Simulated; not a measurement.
**ZnF$_{2}$: input, output and frames of a trajectory**

Theory: DFT PBE, scalar-relativistic, plane waves, PAW. Cutoff 420 eV, shifted (0.5, 0.5, 0.5 steps) 2×2×2 k-points, Fermi–Dirac smearing of 0.02 eV. The mesh is coarse. No spin polarisation.

18 atoms, starting at 1.00 times the perfect crystal's volume (space group P4_2/mnm, the cell as given, not relaxed at this level); Langevin thermostat at 200 K (friction 0.02 fs⁻¹), fixed cell; 45 steps of 4 fs. The run is short and not equilibrated. The time step is on the long side.

Self-consistency was reached.

It took 110 s on 4 threads of Arm Neoverse V1, on a shared host, peak memory 0.67 GiB.

Command:
```bash
dft run input.yaml --threads 4 --pin off --max-ram 5120MiB --backend cpu --events-out ev --progress --plain --runs-dir out
```

Input:
```yaml
crystal:
  lattice:
    - [0.0, -4.7038, 3.1336]
    - [-4.7038, 0.0, 3.1336]
    - [-4.7038, -4.7038, -3.1336]
  atoms:
    - { symbol: Zn, position: [0.3333333333, 0.3333333333, 0.6666666667] }
    - { symbol: Zn, position: [0.6666666667, 0.6666666667, 0.3333333333] }
    - { symbol: Zn, position: [0.0, 0.0, 0.0] }
    - { symbol: Zn, position: [0.3333333333, 0.3333333333, 0.1666666667] }
    - { symbol: Zn, position: [0.6666666667, 0.6666666667, 0.8333333333] }
    - { symbol: Zn, position: [1.0, 1.0, 0.5] }
    - { symbol: F, position: [0.2321666667, 0.2321666667, 0.4643333333] }
    - { symbol: F, position: [0.5655, 0.5655, 0.131] }
    - { symbol: F, position: [0.8988333333, 0.8988333333, 0.7976666667] }
    - { symbol: F, position: [0.0298333333, 0.6368333333, 0.1666666667] }
    - { symbol: F, position: [0.3631666667, 0.9701666667, 0.8333333333] }
    - { symbol: F, position: [0.6965, 0.3035, 0.5] }
    - { symbol: F, position: [0.1011666667, 0.1011666667, 0.2023333333] }
    - { symbol: F, position: [0.4345, 0.4345, 0.869] }
    - { symbol: F, position: [0.7678333333, 0.7678333333, 0.5356666667] }
    - { symbol: F, position: [0.6368333333, 0.0298333333, 0.1666666667] }
    - { symbol: F, position: [0.9701666667, 0.3631666667, 0.8333333333] }
    - { symbol: F, position: [0.3035, 0.6965, 0.5] }
basis:
  ecutwfc: 420
kpoints:
  mp_grid: { grid: [2, 2, 2], shift: [0.5, 0.5, 0.5] }
hamiltonian:
  xc: pbe
scf:
  occupations: { method: fermi_dirac, width: 0.02 }
  lower_state_search: "off"
  convergence: { dr2_threshold: 1.0e-07 }
output:
  forces: true
  stress: true
md:
  timestep: 4.0
  n_steps: 45
  ensemble: nvt_langevin
  temperature: 200.0
  initial_velocities: maxwell_boltzmann
  seed: 27798
  friction: 0.02
```

Output (its end):
```
...
SCF converged after 8 iterations
Free energy (F): -29621.936218 eV
Harris-Foulkes:  -29621.936218 eV  (|F-HF|=2.06e-8)
Internal energy: -29621.936218 eV  (E = F + TS)
E sigma→0 (E₀):  -29621.936218 eV
Fermi energy:    5.957820 eV
--- Per-component energies (eV) ---
  E_band       = -304.330247
  E_kinetic    = 3263.550887
  E_local      = -17231.150753  (includes V_loc(G=0)·N_el)
  E_nonlocal   = 4631.633320
  E_hartree    = 6913.121456
  E_xc         = -1766.290697
  E_vxc        = -1521.417653  (∫ρ·V_xc dr)
  E_paw        = -13432.480787  (= ΣΔE_a)
  E_vpaw       = -3273.219853  (= ΣTr[D̂ρ^β])
  E_aug_tail   = 0.022441  (compensation charges beyond the density's cutoff)
  E_ewald      = -12000.342085
  E_smearing   = -0.000000  (= −TS)
  E_closure    = 0.000000  (closes the sum)
  Σ components = -29621.936218   (vs F -29621.936218, Δ=0.00e0)
--- Forces (eV/Å), atoms counted from 1 ---
  atom   1  Zn    -0.27305058     0.03566392    -0.87337157
  atom   2  Zn     0.35447997     0.44608976    -0.49217322
  atom   3  Zn     0.32108805     0.44141382     0.70179478
  atom   4  Zn     0.15316682    -0.35478816    -0.01471313
  atom   5  Zn    -0.07066069    -0.20628383     0.04607365
  atom   6  Zn    -0.12528802    -0.85498910     0.59509191
  atom   7  F      0.21799876     0.33739825    -0.06782615
  atom   8  F     -0.32544549    -0.11311151     0.09734804
  atom   9  F      0.12743285     0.06178836     0.17400216
  atom  10  F      0.17933694     0.16880138    -0.23130705
  atom  11  F     -0.22015329     0.04738844    -0.00913619
  atom  12  F     -0.38492202    -0.09305635    -0.31440462
  atom  13  F     -0.38796658    -0.62043239    -0.17960170
  atom  14  F      0.47696461     0.23387605     0.35765438
  atom  15  F     -0.24849314     0.18346598    -0.40331559
  atom  16  F     -0.42952691     0.44130196    -0.14657485
  atom  17  F      0.18086079    -0.16870435     0.33121866
  atom  18  F      0.45417923     0.01417845     0.42922274
  max |Σ_I F_I| component: 1.77e-5 eV/Å
--- Stress (GPa, compression-positive) ---
        4.838823      -0.033599      -0.602682
       -0.033599       5.663133       0.440086
       -0.602682       0.440086       5.859292
  P = ⅓ Tr σ = 5.4537 GPa (54.537 kbar)
--- MD trajectory: 45 steps, t = 0.0 → 180.0 fs ---
  final state: T = 206.8 K   F+E_penalty+E_count = -29621.93621844 eV   E_kin = 0.481110 eV
```

Frames along the run (Å, eV/Å; dE is the potential energy from the first frame):

```xyz
18
Lattice="0.000 -4.704 3.134 -4.704 0.000 3.134 -4.704 -4.704 -3.134" Properties=species:S:1:pos:R:3:forces:R:3 pbc="T T T" time_fs=0.00 dE_eV=0.0000 T_K=189
Zn   -4.704   -4.704    0.000    0.000    0.000    0.000
Zn   -4.704   -4.704    3.134    0.000    0.000    0.000
Zn    0.000    0.000    0.000    0.000    0.000    0.000
Zn   -2.352   -2.352    1.567    0.000    0.000    0.000
Zn   -7.056   -7.056    1.567    0.000    0.000    0.000
Zn   -7.056   -7.056    4.700    0.000    0.000    0.000
F    -3.276   -3.276    0.000   -0.034   -0.034   -0.002
F    -3.276   -3.276    3.134   -0.034   -0.034   -0.002
F    -7.980   -7.980    3.134   -0.034   -0.034   -0.002
F    -3.780   -0.924    1.567    0.034   -0.034    0.000
F    -8.483   -5.628    1.567    0.034   -0.034    0.000
F    -3.780   -5.628    1.567    0.034   -0.034    0.000
F    -1.428   -1.428    0.000    0.034    0.034    0.002
F    -6.131   -6.131    0.000    0.034    0.034    0.002
F    -6.131   -6.131    3.134    0.034    0.034    0.002
F    -0.924   -3.780    1.567   -0.034    0.034    0.000
F    -5.628   -8.483    1.567   -0.034    0.034    0.000
F    -5.628   -3.780    1.567   -0.034    0.034    0.000
18
Lattice="0.000 -4.704 3.134 -4.704 0.000 3.134 -4.704 -4.704 -3.134" Properties=species:S:1:pos:R:3:forces:R:3 pbc="T T T" time_fs=16.00 dE_eV=0.1417 T_K=126
Zn   -4.728   -4.698   -0.008    0.238    0.076   -0.044
Zn   -4.701   -4.696    3.136   -0.133   -0.029   -0.316
Zn   -0.019   -0.037   -0.054    0.321    0.043    0.375
Zn   -2.386   -2.359    1.594    0.320   -0.329   -0.156
Zn   -7.021   -7.060    1.595   -0.134    0.082   -0.061
Zn   -7.079   -7.041    4.720   -0.075    0.004    0.035
F    -3.293   -3.224    0.017   -0.326   -0.355    0.051
F    -3.297   -3.272    3.152    0.259    0.186    0.046
F    -7.952   -7.967    3.181   -0.269   -0.176   -0.397
F    -3.704   -0.894    1.520   -0.159    0.083    0.249
F    -8.468   -5.634    1.501    0.087   -0.027    0.264
F    -3.762   -5.535    1.578    0.101   -0.244   -0.204
F    -1.418   -1.489    0.005    0.245    0.260    0.057
F    -6.092   -6.165   -0.050    0.021   -0.019    0.324
F    -6.125   -6.133    3.190    0.081    0.043   -0.312
F    -0.876   -3.821    1.549   -0.537    0.434    0.194
F    -5.567   -8.468    1.551   -0.251    0.118   -0.055
F    -5.698   -3.803    1.571    0.212   -0.150   -0.050
18
Lattice="0.000 -4.704 3.134 -4.704 0.000 3.134 -4.704 -4.704 -3.134" Properties=species:S:1:pos:R:3:forces:R:3 pbc="T T T" time_fs=32.00 dE_eV=0.2585 T_K=174
Zn   -4.732   -4.695   -0.013    0.003   -0.105   -0.140
Zn   -4.693   -4.702    3.129   -0.405    0.293    0.044
Zn   -0.016   -0.047   -0.093    0.492    0.162    0.834
Zn   -2.418   -2.380    1.609    0.519   -0.230   -0.294
Zn   -6.997   -7.060    1.627   -0.112    0.070   -0.418
Zn   -7.102   -7.024    4.723   -0.122   -0.091    0.094
F    -3.378   -3.225   -0.001    0.149    0.154    0.172
F    -3.314   -3.251    3.167    0.231    0.132   -0.029
F    -7.971   -7.952    3.146   -0.291   -0.123   -0.011
F    -3.625   -0.836    1.519   -0.210    0.023    0.031
F    -8.410   -5.667    1.460   -0.278    0.402    0.363
F    -3.742   -5.453    1.602    0.363   -0.591   -0.473
F    -1.339   -1.509   -0.016   -0.289   -0.074    0.149
F    -6.074   -6.158   -0.046    0.051   -0.104    0.225
F    -6.098   -6.153    3.209    0.161    0.158   -0.159
F    -0.899   -3.804    1.559   -0.496    0.278   -0.072
F    -5.558   -8.453    1.559   -0.140   -0.064   -0.244
F    -5.771   -3.812    1.592    0.374   -0.291   -0.071
18
Lattice="0.000 -4.704 3.134 -4.704 0.000 3.134 -4.704 -4.704 -3.134" Properties=species:S:1:pos:R:3:forces:R:3 pbc="T T T" time_fs=48.00 dE_eV=0.3823 T_K=144
Zn   -4.741   -4.697   -0.047    0.031   -0.458    0.152
Zn   -4.682   -4.694    3.100   -0.353    0.639    0.325
Zn    0.013   -0.053   -0.097    0.339    0.443    0.443
Zn   -2.433   -2.371    1.598    0.462   -0.048   -0.245
Zn   -6.964   -7.066    1.636   -0.081    0.288   -0.539
Zn   -7.113   -7.022    4.730    0.127   -0.197   -0.178
F    -3.447   -3.234   -0.041    0.545    0.581    0.308
F    -3.337   -3.205    3.169    0.167    0.074   -0.243
F    -8.027   -7.928    3.057   -0.010    0.081    0.620
F    -3.595   -0.747    1.487    0.144   -0.464    0.030
F    -8.377   -5.670    1.423   -0.248    0.504    0.528
F    -3.726   -5.465    1.583    0.392   -0.543   -0.546
F    -1.269   -1.501   -0.038   -0.793   -0.475    0.122
F    -6.065   -6.150   -0.025   -0.021   -0.256    0.088
F    -6.033   -6.127    3.233   -0.347   -0.473   -0.122
F    -0.971   -3.786    1.552   -0.232    0.051   -0.020
F    -5.588   -8.508    1.559   -0.218    0.144   -0.440
F    -5.800   -3.870    1.610    0.095    0.109   -0.282
18
Lattice="0.000 -4.704 3.134 -4.704 0.000 3.134 -4.704 -4.704 -3.134" Properties=species:S:1:pos:R:3:forces:R:3 pbc="T T T" time_fs=64.00 dE_eV=0.3798 T_K=195
Zn   -4.746   -4.706   -0.078    0.285   -0.408    0.463
Zn   -4.689   -4.665    3.095    0.182    0.500    0.073
Zn    0.048   -0.029   -0.074   -0.170    0.141   -0.303
Zn   -2.442   -2.324    1.572    0.564   -0.346   -0.032
Zn   -6.945   -7.055    1.648   -0.188    0.429   -0.758
Zn   -7.116   -7.012    4.727    0.518   -0.515   -0.154
F    -3.450   -3.180   -0.016    0.174    0.121    0.042
F    -3.373   -3.134    3.149    0.107   -0.068   -0.223
F    -8.066   -7.869    3.025    0.041   -0.035    0.735
F    -3.541   -0.696    1.432   -0.209   -0.133    0.378
F    -8.376   -5.617    1.417   -0.096    0.370    0.607
F    -3.679   -5.532    1.512   -0.218    0.194   -0.165
F    -1.285   -1.532   -0.029   -0.215    0.021   -0.079
F    -6.072   -6.191   -0.001    0.156   -0.040   -0.010
F    -5.979   -6.137    3.221   -0.484   -0.787   -0.014
F    -1.009   -3.785    1.509   -0.014   -0.157    0.422
F    -5.631   -8.542    1.546   -0.125    0.104   -0.371
F    -5.784   -3.964    1.613   -0.307    0.607   -0.610
18
Lattice="0.000 -4.704 3.134 -4.704 0.000 3.134 -4.704 -4.704 -3.134" Properties=species:S:1:pos:R:3:forces:R:3 pbc="T T T" time_fs=80.00 dE_eV=0.3128 T_K=156
Zn   -4.727   -4.705   -0.099    0.083   -0.209    0.349
Zn   -4.684   -4.660    3.070   -0.001    0.270   -0.031
Zn    0.073    0.007   -0.072   -0.255    0.022   -0.267
Zn   -2.448   -2.304    1.548    0.897   -0.301    0.268
Zn   -6.943   -7.031    1.625   -0.606    0.049   -0.484
Zn   -7.091   -7.021    4.715    0.468   -0.406   -0.069
F    -3.411   -3.114    0.018   -0.277   -0.329   -0.243
F    -3.391   -3.067    3.125   -0.193   -0.351   -0.110
F    -8.080   -7.794    3.109   -0.012   -0.389    0.041
F    -3.505   -0.657    1.416   -0.435    0.138    0.348
F    -8.399   -5.572    1.480   -0.008    0.269    0.202
F    -3.658   -5.552    1.424   -0.420    0.608    0.350
F    -1.294   -1.541   -0.059    0.148    0.236    0.044
F    -6.059   -6.243    0.043    0.260    0.349   -0.521
F    -5.984   -6.230    3.158    0.307    0.156    0.234
F    -0.997   -3.799    1.534    0.045   -0.222    0.078
F    -5.667   -8.548    1.506    0.041   -0.186   -0.008
F    -5.779   -3.958    1.549   -0.043    0.294   -0.181
18
Lattice="0.000 -4.704 3.134 -4.704 0.000 3.134 -4.704 -4.704 -3.134" Properties=species:S:1:pos:R:3:forces:R:3 pbc="T T T" time_fs=100.00 dE_eV=0.3046 T_K=184
Zn   -4.717   -4.695   -0.103   -0.059    0.047    0.170
Zn   -4.688   -4.660    3.034    0.017    0.091    0.217
Zn    0.087    0.024   -0.046   -0.053   -0.085   -0.198
Zn   -2.403   -2.330    1.534    0.465    0.069   -0.033
Zn   -6.969   -7.034    1.559   -0.473   -0.034    0.425
Zn   -7.024   -7.035    4.691   -0.218    0.220    0.018
F    -3.439   -3.100   -0.014    0.285    0.067   -0.096
F    -3.405   -3.052    3.114   -0.181   -0.242   -0.128
F    -8.123   -7.761    3.199    0.308   -0.166   -0.479
F    -3.560   -0.645    1.447    0.092   -0.290    0.196
F    -8.391   -5.544    1.542    0.254   -0.025   -0.148
F    -3.655   -5.447    1.410    0.209   -0.062    0.566
F    -1.279   -1.494   -0.112   -0.087   -0.124    0.456
F    -6.031   -6.233    0.034    0.028    0.265   -0.576
F    -5.877   -6.315    3.166   -0.103    0.388   -0.351
F    -0.952   -3.801    1.615   -0.313    0.114   -0.645
F    -5.705   -8.568    1.474   -0.122   -0.114    0.248
F    -5.746   -3.895    1.478   -0.050   -0.117    0.358
18
Lattice="0.000 -4.704 3.134 -4.704 0.000 3.134 -4.704 -4.704 -3.134" Properties=species:S:1:pos:R:3:forces:R:3 pbc="T T T" time_fs=116.00 dE_eV=0.3862 T_K=203
Zn   -4.702   -4.681   -0.075    0.239    0.178   -0.055
Zn   -4.707   -4.641    3.013    0.058   -0.050    0.654
Zn    0.122    0.033   -0.030   -0.378   -0.227    0.088
Zn   -2.372   -2.360    1.524    0.190    0.372   -0.018
Zn   -6.989   -7.048    1.527    0.023   -0.045    0.494
Zn   -6.992   -7.000    4.669   -0.301    0.315    0.014
F    -3.400   -3.099   -0.070    0.270    0.094    0.120
F    -3.389   -3.098    3.145    0.017    0.093   -0.442
F    -8.127   -7.786    3.198    0.567    0.332   -0.258
F    -3.637   -0.649    1.495    0.558   -0.730   -0.122
F    -8.359   -5.563    1.557    0.205    0.060   -0.048
F    -3.593   -5.349    1.460    0.269   -0.344    0.203
F    -1.283   -1.455   -0.097   -0.156   -0.276    0.457
F    -5.995   -6.162    0.001   -0.479   -0.462   -0.173
F    -5.792   -6.344    3.178   -0.454    0.329   -0.592
F    -0.933   -3.784    1.634   -0.465    0.219   -0.723
F    -5.739   -8.624    1.519   -0.121    0.247   -0.053
F    -5.753   -3.883    1.472   -0.043   -0.106    0.453
18
Lattice="0.000 -4.704 3.134 -4.704 0.000 3.134 -4.704 -4.704 -3.134" Properties=species:S:1:pos:R:3:forces:R:3 pbc="T T T" time_fs=132.00 dE_eV=0.3184 T_K=198
Zn   -4.667   -4.680   -0.032    0.182    0.300   -0.298
Zn   -4.729   -4.614    3.026    0.275   -0.130    0.766
Zn    0.148    0.052   -0.023   -0.522   -0.192    0.266
Zn   -2.359   -2.375    1.510    0.004    0.579   -0.093
Zn   -6.965   -7.053    1.515    0.090    0.124    0.308
Zn   -6.979   -6.951    4.648    0.073    0.221   -0.009
F    -3.345   -3.105   -0.143   -0.100   -0.110    0.421
F    -3.337   -3.131    3.127   -0.106    0.013   -0.284
F    -8.086   -7.759    3.160    0.310    0.089   -0.184
F    -3.709   -0.737    1.537    0.578   -0.492   -0.307
F    -8.325   -5.576    1.574   -0.006    0.246   -0.125
F    -3.535   -5.329    1.490    0.041   -0.161    0.076
F    -1.297   -1.448   -0.047   -0.016   -0.104    0.187
F    -5.996   -6.114   -0.034   -0.461   -0.599   -0.022
F    -5.748   -6.344    3.120   -0.583    0.121   -0.257
F    -0.963   -3.776    1.581    0.001   -0.108   -0.324
F    -5.723   -8.612    1.525    0.127    0.108   -0.086
F    -5.795   -3.910    1.530    0.113    0.093   -0.036
18
Lattice="0.000 -4.704 3.134 -4.704 0.000 3.134 -4.704 -4.704 -3.134" Properties=species:S:1:pos:R:3:forces:R:3 pbc="T T T" time_fs=148.00 dE_eV=0.3230 T_K=164
Zn   -4.629   -4.699   -0.013   -0.274    0.423   -0.038
Zn   -4.724   -4.613    3.081    0.336   -0.191    0.156
Zn    0.136    0.039   -0.013   -0.122   -0.059   -0.070
Zn   -2.364   -2.368    1.481    0.065    0.218   -0.017
Zn   -6.953   -7.040    1.482    0.004    0.209    0.303
Zn   -6.980   -6.910    4.635    0.453   -0.244   -0.001
F    -3.306   -3.128   -0.175   -0.323   -0.179    0.414
F    -3.309   -3.159    3.086   -0.179   -0.067    0.097
F    -8.030   -7.740    3.118   -0.098   -0.428   -0.245
F    -3.716   -0.892    1.535   -0.088    0.466    0.126
F    -8.303   -5.534    1.643    0.049    0.025   -0.642
F    -3.486   -5.348    1.520   -0.340    0.156    0.027
F    -1.304   -1.448    0.010    0.231    0.118   -0.261
F    -6.022   -6.130   -0.084   -0.086   -0.138    0.095
F    -5.753   -6.331    3.080   -0.507    0.007   -0.069
F    -0.974   -3.772    1.496    0.324   -0.367    0.284
F    -5.683   -8.559    1.459    0.226   -0.125    0.211
F    -5.809   -3.939    1.565    0.329    0.176   -0.370
18
Lattice="0.000 -4.704 3.134 -4.704 0.000 3.134 -4.704 -4.704 -3.134" Properties=species:S:1:pos:R:3:forces:R:3 pbc="T T T" time_fs=164.00 dE_eV=0.4668 T_K=177
Zn   -4.617   -4.705    0.020   -0.339    0.371   -0.321
Zn   -4.701   -4.664    3.124    0.344   -0.075   -0.534
Zn    0.117    0.017   -0.036    0.096    0.027    0.056
Zn   -2.344   -2.357    1.450    0.262   -0.540    0.151
Zn   -6.954   -7.012    1.446   -0.051   -0.060    0.245
Zn   -6.975   -6.891    4.587    0.402   -0.943    0.361
F    -3.289   -3.178   -0.179   -0.052    0.052    0.251
F    -3.294   -3.215    3.070   -0.061    0.064    0.105
F    -8.023   -7.791    3.070    0.032   -0.191   -0.215
F    -3.698   -0.992    1.524   -0.633    0.961    0.254
F    -8.299   -5.505    1.638    0.065   -0.194   -0.526
F    -3.464   -5.383    1.578   -0.591    0.298   -0.179
F    -1.299   -1.440    0.037    0.271    0.018   -0.684
F    -6.049   -6.131   -0.149    0.155   -0.016    0.288
F    -5.771   -6.357    3.079   -0.355    0.123   -0.186
F    -0.932   -3.814    1.459   -0.066   -0.072    0.519
F    -5.633   -8.511    1.417    0.044   -0.044    0.337
F    -5.820   -3.989    1.508    0.478    0.222    0.078
18
Lattice="0.000 -4.704 3.134 -4.704 0.000 3.134 -4.704 -4.704 -3.134" Properties=species:S:1:pos:R:3:forces:R:3 pbc="T T T" time_fs=180.00 dE_eV=0.4589 T_K=207
Zn   -4.622   -4.680    0.039   -0.273    0.036   -0.873
Zn   -4.660   -4.720    3.137    0.354    0.446   -0.492
Zn    0.098   -0.001   -0.068    0.321    0.441    0.702
Zn   -2.306   -2.347    1.438    0.153   -0.355   -0.015
Zn   -6.952   -6.997    1.434   -0.071   -0.206    0.046
Zn   -6.951   -6.916    4.543   -0.125   -0.855    0.595
F    -3.281   -3.219   -0.107    0.218    0.337   -0.068
F    -3.237   -3.233    3.041   -0.325   -0.113    0.097
F    -8.013   -7.823    2.993    0.127    0.062    0.174
F    -3.735   -0.969    1.565    0.179    0.169   -0.231
F    -8.274   -5.504    1.564   -0.220    0.047   -0.009
F    -3.497   -5.411    1.597   -0.385   -0.093   -0.314
F    -1.279   -1.409   -0.043   -0.388   -0.620   -0.180
F    -6.062   -6.132   -0.191    0.477    0.234    0.358
F    -5.782   -6.347    3.075   -0.248    0.183   -0.403
F    -0.893   -3.877    1.499   -0.430    0.441   -0.147
F    -5.610   -8.474    1.419    0.181   -0.169    0.331
F    -5.818   -3.942    1.464    0.454    0.014    0.429
```